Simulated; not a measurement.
## Equilibrium volume of LiPd by functional

```cif
data_structure
_symmetry_space_group_name_H-M 'P-6m2'
_symmetry_Int_Tables_number 187
_cell_length_a 2.7670
_cell_length_b 2.7670
_cell_length_c 4.1490
_cell_angle_alpha 90.000
_cell_angle_beta 90.000
_cell_angle_gamma 120.000
_cell_volume 27.51
loop_
_atom_site_label
_atom_site_type_symbol
_atom_site_symmetry_multiplicity
_atom_site_Wyckoff_symbol
_atom_site_fract_x
_atom_site_fract_y
_atom_site_fract_z
_atom_site_occupancy
Li1 Li 1 e 0.66667 0.33333 0.00000 1
Pd1 Pd 1 b 0.00000 0.00000 0.50000 1
```

The runs use the primitive cell with vectors (2.767, 0.000, 0.000), (-1.383, 2.396, 0.000), (0.000, 0.000, 4.149) Å, to which the k mesh refers.

The structure is hexagonal, space group P-6m2 (No. 187). Conventional cell: a = 2.767 Å, b = 2.767 Å, c = 4.149 Å, α = 90.00°, β = 90.00°, γ = 120.00°. Li (site symmetry -6m2) is surrounded by 6 Pd at 2.62 Å and 6 Li at 2.77 Å. Around Pd (site symmetry -6m2) lie 6 Li at 2.62 Å and 6 Pd at 2.77 Å.

The cell is COD entry 1540314, as deposited and not checked against the literature; nothing was relaxed.

Spin polarisation is left out, and whether a magnetic state lies lower isn't shown here.

All-electron LAPW, scalar-relativistic.

Sampling and basis: a Γ-centred 14×14×8 k mesh, Fermi–Dirac smearing of 0.05 eV, basis error target 1 meV/atom, no spin polarisation.

With PBE, a Birch–Murnaghan fit over five volumes gives V0 = 14.12 Å³/atom, B0 = 82.0 GPa and B0′ = 4.90. At the listed cell (13.76 Å³/atom) the functionals give these pressures:

| functional | P (GPa) |
| --- | --- |
| PBE | 2.32 |
| LDA | -5.59 |
| PBEsol | -1.92 |
| r²SCAN | -0.09 |

Question: Taking the stiffness at this cell, B = B0 + B0′P = 93.3 GPa, to hold for all functionals, estimate each one's zero-pressure volume for this shape.

Answer: Murnaghan's form from the cell, V0 = V (1 − B0′P/B)^(−1/B0′), gives LDA 13.05, PBEsol 13.49, r²SCAN 13.74 Å³/atom, against 14.12 for PBE; in length, LDA -2.6 %, PBEsol -1.5 %, r²SCAN -0.9 % from PBE. Each functional's own stiffness differs, by 20 to 30 % at times, and the shifts of volume are uncertain by as much.

Question: A second LDA run at V/V(cell) = 0.96 gives -2.01 GPa. Use both LDA points to improve its estimate.

Answer: The mean modulus over that step is −ΔP/Δln V = 88 GPa. A Murnaghan curve with the same B0′ through both points has B0 = 107 GPa and V0 = 12.95 Å³/atom, which replaces the first estimate of 13.05.

Run times: 9 timed runs behind this (inputs of 2 atoms) took 47 s to 1.9 min of wall time each (median 51 s), on one thread (processor not recorded). The program was a development build.
